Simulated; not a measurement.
## From three elastic constants to directional properties of Ti3AlC

The calculation used DFT LDA, scalar-relativistic, plane waves, PAW. Plane waves to 420 eV; Γ-centred k mesh 8×8×8; Fermi-Dirac smearing of 0.15 eV. No spin polarisation.

The cell, relaxed at this level:
Space group Pm-3m (No. 221). a = 4.109 Å, b = 4.109 Å, c = 4.109 Å, α = 90.00°, β = 90.00°, γ = 90.00°
```csv
atom,site,symmetry,x,y,z
Ti,3c,4/mm.m,0.5000,0.5000,0.0000
Al,1a,m-3m,0.0000,0.0000,0.0000
C,1b,m-3m,0.5000,0.5000,0.5000
```

In a metal, frequencies and elastic constants depend on the k mesh and the smearing, soft modes and shear constants most.

With ions relaxed, on the cubic axes: C11 = 343.2, C12 = 83.6, C44 = 86.2 GPa. The density is 4.371 g/cm³.

Q: Is the crystal stable against strain, and how anisotropic is it?

A: Born's conditions hold: C11 + 2C12 = 510.4, C11 − C12 = 259.6 and C44 = 86.2 GPa are all positive. B = (C11 + 2C12)/3 = 170.1 GPa. The two shear moduli are C44 and C′ = (C11 − C12)/2 = 129.8 GPa, so Zener's ratio is A = C44/C′ = 0.66: the shear C44 is the soft one, as in NaCl, KCl, the halide perovskites and the bcc metals V, Nb, Cr and Mo. The Cauchy pressure C12 − C44 is -2.6 GPa; it would vanish for pair forces between atoms on inversion centres at zero pressure, and here it is small.

Q: Give the sound speeds along the three symmetry directions.

A: The Christoffel equation gives ρv² for each branch:
```tsv
direction	branch	ρv²	GPa	v (m/s)
[100]	L	C11	343.2	8861
[100]	T (×2)	C44	86.2	4439
[110]	L	(C11 + C12 + 2C44)/2	299.5	8278
[110]	T, u ∥ [001]	C44	86.2	4439
[110]	T, u ∥ [1-10]	(C11 − C12)/2	129.8	5449
[111]	L	(C11 + 2C12 + 4C44)/3	285.0	8075
[111]	T (×2)	(C11 − C12 + C44)/3	115.2	5135
```

Q: How does Young's modulus depend on direction?

A: Inverting gives S11 = 3.221, S12 = -0.631, S44 = 11.608 TPa⁻¹. Along a unit vector (l, m, n), 1/E = S11 − 2(S11 − S12 − S44/2)(l²m² + m²n² + n²l²), where the last bracket is 0, 1/4 and 1/3 for [100], [110] and [111]: E = 310, 238 and 221 GPa. With A < 1 the cube edge is stiffest. For a film on (001), the biaxial modulus is C11 + C12 − 2C12²/C11 = 386 GPa and the normal strain is −2C12/C11 = -0.49 times the in-plane one.

Cost: 2 runs of about 6.2 core-minutes in all, on Intel Xeon Processor @ 2.50GHz (Skylake/Cascade Lake) (shared hosts).

Ti3AlC is stiffest along the cube edges, where Young's modulus reaches 310 GPa against 221 GPa along the body diagonal. The structure suggests why: straight Ti–C–Ti chains run along the cube axes, and strain along them directly stretches or compresses the strong Ti 3d–C 2p bonds. The C44 shear leaves these bond lengths unchanged to first order and mainly bends the angles between them, with resistance also coming from the Ti–Ti and Ti–Al contacts along the face diagonals. Rotation of the carbon-centred octahedra can't explain the softer shear, because every atom sits on an inversion centre and homogeneous strain therefore drives no internal displacement at linear order.

The small Cauchy pressure is no evidence of pair forces in a metal with directional Ti–C bonds; it probably reflects a near-cancellation of metallic and angular contributions, and its sign is a poor guide to ductility. The positive elastic moduli establish stability against small homogeneous strains, but not against finite-wavevector phonons or decomposition into competing carbides and aluminides.
